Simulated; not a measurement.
## MoS2: the effect of target pressure

MoS2:

```
Mo S
1.0
     3.16900    0.00000    0.00000
    -1.58450    2.74443    0.00000
     0.00000    0.00000   12.32400
Mo S
2 4
Direct
  0.66667 0.33333 0.75000
  0.33333 0.66667 0.25000
  0.66667 0.33333 0.37700
  0.33333 0.66667 0.87700
  0.66667 0.33333 0.12300
  0.33333 0.66667 0.62300
```

Alike in all runs:

```yaml
Program: an electronic-structure code
Task: relaxation of cell and atoms
Functional: PBEsol
Potentials_or_basis: built-in PAW
Cutoff: "420 eV (not typed: the program's choice for these potentials)"
k_mesh: 10 × 10 × 3
Occupations: fermi-dirac, width 0.05 eV
Spin: no spin polarisation
```

Each run relaxes the cell or the atoms first.

Q: One run gave: relaxed volume 16.92 Å³/atom; gap on the mesh 0.74 eV. Which target pressure did it use?
A. 2 GPa
B. 5 GPa
C. 10 GPa
D. 30 GPa
E. 20 GPa

A: A.

```csv
target pressure,relaxed volume (Å³/atom),gap on the mesh (eV)
0 GPa,17.91,1.02
2 GPa,16.92,0.74
5 GPa,16.18,0.53
10 GPa,15.39,0.31
20 GPa,14.35,none
30 GPa,13.61,none
```

Caveats: the plane-wave basis is chosen anew once the cell has moved, so the energies of steps on either side of that aren't comparable; this functional lacks dispersion, which binds the layers, so the pressure and a relaxed spacing across them are unreliable; the PAW data sets come from PBE, with cores solved anew for the run's functional, which leaves a small shift of forces and pressure; odd divisions of the mesh miss points on the zone boundary, where band edges often lie, so the gap on the mesh can be too wide (some runs); the volume moved by over 15 % (some runs).

A k mesh can miss the band edges.

A gap of «none» marks a metal or a gap under the smearing width.

Cost: 6 timed runs behind this (PBEsol cell relaxation; inputs of 6 atoms) took 6.4 to 8.8 s of wall time each (median 7.7 s), on 2 threads of AMD EPYC 9R45 (Zen 5). Launch command: `dft run input.yaml --threads 2 --pin off --max-ram 5632MiB --backend cpu --events-out ev --progress --plain --runs-dir out`. The hosts were shared with other jobs. The program was a development build.
